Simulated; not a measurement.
# LaNi4B (P6/mmm): a single-point run

The task is a single-point run on LaNi4B (P6/mmm). The structure is shown as the input types it.

Program: an electronic-structure code. Level of theory: DFT PBE, scalar-relativistic, plane waves, PAW. These are calculated values, not measurements.

1 further run of the same task is left out (set aside as unsound or not needed).

### 1 The system as given

It takes space group P6/mmm (No. 191, hexagonal). Conventional cell: a = 5.107 Å, b = 5.107 Å, c = 7.015 Å, α = 90.00°, β = 90.00°, γ = 120.00°. La (site symmetry 6/mmm) has 12 Ni at 2.93 Å and 6 B at 2.95 Å as nearest neighbours. Around La (site symmetry 6/mmm) lie 18 Ni at 2.95 to 3.29 Å. Ni (site symmetry 2mm) has 2 B at 2.06 Å as nearest neighbours. Ni (site symmetry -6m2) has 6 Ni at 2.54 Å as nearest neighbours. Around B (site symmetry -6m2) lie 6 Ni at 2.06 Å and 3 La at 2.95 Å.

Coordinates:

```
La Ni B
1.0
     5.10663    0.00000    0.00000
    -2.55331    4.42247    0.00000
     0.00000    0.00000    7.01468
La Ni B
2 8 2
Direct
  0.00000 0.00000 0.50000
  0.00000 0.00000 0.00000
  0.50000 0.00000 0.29512
  0.50000 0.50000 0.29512
  0.00000 0.50000 0.29512
  0.00000 0.50000 0.70488
  0.50000 0.50000 0.70488
  0.50000 0.00000 0.70488
  0.33333 0.66667 0.00000
  0.66667 0.33333 0.00000
  0.33333 0.66667 0.50000
  0.66667 0.33333 0.50000
```

### 2 The calculation

File input.yaml:

```yaml
crystal:
  lattice:
    - [5.106626589953, 0.0, 0.0]
    - [-2.553313294977, 4.422468354541, 0.0]
    - [0.0, 0.0, 7.0146848962]
  atoms:
    - { symbol: La, position: [0.0, 0.0, 0.5] }
    - { symbol: La, position: [0.0, 0.0, 0.0] }
    - { symbol: Ni, position: [0.5, 0.0, 0.2951188417], spin: 0.8 }
    - { symbol: Ni, position: [0.5, 0.5, 0.2951188417], spin: 0.8 }
    - { symbol: Ni, position: [0.0, 0.5, 0.2951188417], spin: 0.8 }
    - { symbol: Ni, position: [0.0, 0.5, 0.7048811583], spin: 0.8 }
    - { symbol: Ni, position: [0.5, 0.5, 0.7048811583], spin: 0.8 }
    - { symbol: Ni, position: [0.5, 0.0, 0.7048811583], spin: 0.8 }
    - { symbol: Ni, position: [0.3333333333333, 0.6666666666667, 0.0], spin: 0.8 }
    - { symbol: Ni, position: [0.6666666666667, 0.3333333333333, 0.0], spin: 0.8 }
    - { symbol: B, position: [0.3333333333333, 0.6666666666667, 0.5] }
    - { symbol: B, position: [0.6666666666667, 0.3333333333333, 0.5] }
basis:
  ecutwfc: "80 eV"
  ecutrho_ratio: 4
kpoints:
  mp_grid: { grid: [6, 6, 4] }
hamiltonian:
  xc: pbe
scf:
  occupations: { method: gaussian, width: 0.05 }
  max_iter: 60
output:
  forces: true
  stress: true
magnetization:
  spin_polarized: true
```

Command:

```console
dft run input.yaml --threads 4 --pin off --max-ram 8192MiB --backend cpu --events-out ev --progress --plain --runs-dir out
```

**Question.** How will this run end, and is anything wrong with its input?

The program finished normally, with warnings (cutoff below recommended, seeded moment not kept). It gives a pressure of -887 GPa and a largest force of 40.8 eV/Å, which is large.

Look at the input: basis.ecutwfc is 80 eV. The basis cutoff is far too low: the plane waves can't represent the orbitals near the cores. The potentials' recommended cutoff is 420 eV.

The test: set basis.ecutwfc to 420.

Time and hardware: of two timed runs behind this (inputs of 12 atoms), the shorter took 8 s of wall time and the longer 45 s, on 4 threads of Intel Xeon 6975P-C (Granite Rapids). The hosts were shared with other jobs. The program was a development build.
